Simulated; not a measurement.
A sound run on TiFe (Pm-3m), parallel moments (DFT, PBE, PAW with the program's default frozen-core files, scalar-relativistic):

```yaml
crystal:
  lattice:
    - [2.976, 0.0, 0.0]
    - [0.0, 2.976, 0.0]
    - [0.0, 0.0, 5.952]
  atoms:
    - { symbol: Ti, position: [0.5, 0.5, 0.25] }
    - { symbol: Ti, position: [0.5, 0.5, 0.75] }
    - { symbol: Fe, position: [0.0, 0.0, 0.0], spin: 3.0 }
    - { symbol: Fe, position: [0.0, 0.0, 0.5], spin: 3.0 }
magnetization:
  spin_polarized: true
kpoints:
  mp_grid: { grid: [12, 12, 6] }
scf:
  occupations: { method: fermi_dirac, width: 0.05 }
  lower_state_search: "off"
hamiltonian:
  xc: pbe
  pseudopotentials: { kind: paw }
output:
  forces: true
  stress: true
  eigenvalues: true
  populations: true
```

It converged in 20 iterations. The moments died out: the run ends unmagnetised. Pressure -4.05 GPa.

The input is then changed, output keys apart:

```diff
-  mp_grid: { grid: [12, 12, 6] }
+  mp_grid: { grid: [12, 12, 6], shift: [0.5, 0.5, 0.5] }
+  eigensolver: { kind: davidson }
```

Question: What does the program do with it?

Answer: The calculation finished and met its thresholds. Free energy -13962.0012 eV against -13962.0076 eV, cell moment 0.00 μB, pressure -3.98 GPa.
```
Engine: dft
Pseudopotentials: kind: paw
Pseudopotential: Ti, paw, valence charge 12, recommended cutoff 420 eV (normal), Ti.paw
Pseudopotential: Fe, paw, valence charge 16, recommended cutoff 420 eV (normal), Fe.paw
Functional definition: PBE
  parameter kappa = 0.804
  parameter beta = 0.06672455060314922
  exchange = pbe_x(kappa = kappa, mu = beta*pi^2/3)
  correlation = pbe_c(beta = beta)
Crystal: 4 atoms, lattice volume = 52.714 Å³
Basis set: ecut = 420 eV, 983 PW (Γ), exchange–correlation on 40×40×80 points (8 copies of the dense FFT grid, shifted against one another)
Bands: 38, of which v1, the nominal top of the filled ones, is band 28 counted from 1 (27 counted from 0)
Symmetry: 32 space group operations
Space group: Pm-3m (ITA 221), of the structure as read, at distance tolerance 3.7e-5 Å
Magnetic group: BNS 221.92 (UNI 1594), of the structure as read, at distance tolerance 3.7e-5 Å
k-points: 63 of 864
Non-local potential: Ti, projectors of the file, l = 0: 3, l = 1: 2, l = 2: 3, l = 3: 1
[...]
--- Stress (GPa, compression-positive) ---
       -3.983282       0.000000       0.000000
       -0.000000      -3.983282       0.000000
        0.000000       0.000000      -3.983287
  P = ⅓ Tr σ = -3.9833 GPa (-39.833 kbar)
--- Band table (eV; the first three rows and the last of 126) ---
  k-point 0 ↑: bands = ["-69.8265", "-69.8237", "-39.8685", "-39.8443", "-35.9116", "-35.8838", "-35.8838", "-35.8832", "-35.8799", "-35.8798", "-16.2857", "-15.9822", "-15.9804", "-15.9804", "-15.9608", "-15.9607", "9.7196", "12.9906", "13.4550", "13.4550", "13.7194", "14.9410", "15.8412", "15.9633", "16.0217", "16.0217", "16.0934", "16.4508", "16.6476", "17.7761", "17.9341", "18.2253", "18.2653" …
  k-point 1 ↑: bands = ["-69.8261", "-69.8241", "-39.8652", "-39.8475", "-35.9079", "-35.8875", "-35.8833", "-35.8828", "-35.8804", "-35.8804", "-16.2457", "-16.0227", "-15.9787", "-15.9778", "-15.9635", "-15.9635", "9.9960", "12.1324", "13.5850", "13.5888", "14.0252", "14.5956", "15.8937", "15.9327", "15.9736", "15.9987", "16.1723", "16.4319", "16.9720", "18.0204", "18.1094", "18.1701", "18.3276" …
  k-point 2 ↑: bands = ["-69.8255", "-69.8247", "-39.8596", "-39.8531", "-35.9015", "-35.8940", "-35.8824", "-35.8820", "-35.8813", "-35.8811", "-16.1757", "-16.0941", "-15.9739", "-15.9733", "-15.9683", "-15.9680", "10.5264", "11.2647", "13.8061", "13.8362", "14.0033", "14.1879", "15.9186", "15.9282", "15.9352", "15.9632", "16.2715", "16.3686", "17.4100", "17.8126", "18.3381", "18.4056", "18.5947 …
  k-point 62 ↓: bands = ["-69.8201", "-69.8193", "-39.7955", "-39.7874", "-35.9178", "-35.9176", "-35.9164", "-35.9163", "-35.9006", "-35.8904", "-16.2253", "-16.2246", "-16.2190", "-16.2187", "-16.1099", "-16.0354", "13.5616", "14.0210", "14.1061", "14.4008", "14.8243", "14.8503", "14.8626", "14.8785", "15.8885", "15.9223", "16.4080", "16.4447", "17.1998", "17.2855", "17.4523", "17.5260", "19.113 …
--- Löwdin populations: 4 sites ---
  site symbol       q [e]    m [muB]
     0     Ti     11.7225     0.0000
     1     Ti     11.7225     0.0000
     2     Fe     15.9495    -0.0000
     3     Fe     15.9495    -0.0000
  spilling = 0.011715 (of n_electrons = 56.000000)
```

Timing: of two timed runs behind this (inputs of 4 atoms), the shorter took 16 s of wall time and the longer 22 s, on 2 threads of Intel Xeon Platinum 8488C (Sapphire Rapids). Launch command: `dft run input.yaml --threads 2 --pin off --max-ram 6144MiB --backend cpu --events-out ev --progress --plain --runs-dir out`. The hosts were shared with other jobs. The program was a development build.
